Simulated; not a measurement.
The system is ZrGeS.

```xyz
6
Lattice="3.6260 0.0000 0.0000 0.0000 3.6260 0.0000 0.0000 0.0000 8.0190" Properties=species:S:1:pos:R:3 pbc="T T T"
Zr    1.8130    0.0000    5.8058
Zr    0.0000    1.8130    2.2132
Ge    1.8130    1.8130    0.0000
Ge    0.0000    0.0000    0.0000
S     1.8130    0.0000    3.0312
S     0.0000    1.8130    4.9878
```

Base run:

| Property | Result |
| --- | --- |
| Program | unnamed code |
| Functional | LDA |
| Potentials or basis | built-in PAW |
| Cutoff | 420 eV (not typed: the program's choice for these potentials) |
| k mesh | 7 × 7 × 4 |
| Occupations | fermi-dirac, width 0.05 eV |
| Spin | no spin polarisation |

Its results: band gap on the k mesh none (metal or under the smearing width); pressure -4.9 GPa; largest force 0.126 eV/Å.

**Question.** The run is repeated on the same cell with these changes: functional from LDA to PBEsol. What comes out?

**Answer.** Band gap on the k mesh none (metal or under the smearing width); pressure -2.1 GPa; largest force 0.131 eV/Å.

PBEsol binds less tightly than LDA, so the same cell stands under more pressure.

Caveats: the PAW data sets come from PBE, with cores solved anew for the run's functional, which leaves a small shift of forces and pressure; the density of states is complete only up to the lowest level of the last band computed.

Run times: two timed runs behind this (inputs of 6 atoms) needed 12 s of wall time each, on 2 threads of Intel Xeon Platinum 8259CL (Skylake/Cascade Lake). Launch command: `dft run input.yaml --threads 2 --pin off --max-ram 5632MiB --backend cpu --events-out ev --progress --plain --runs-dir out`. The hosts were shared, and the program was a development build.
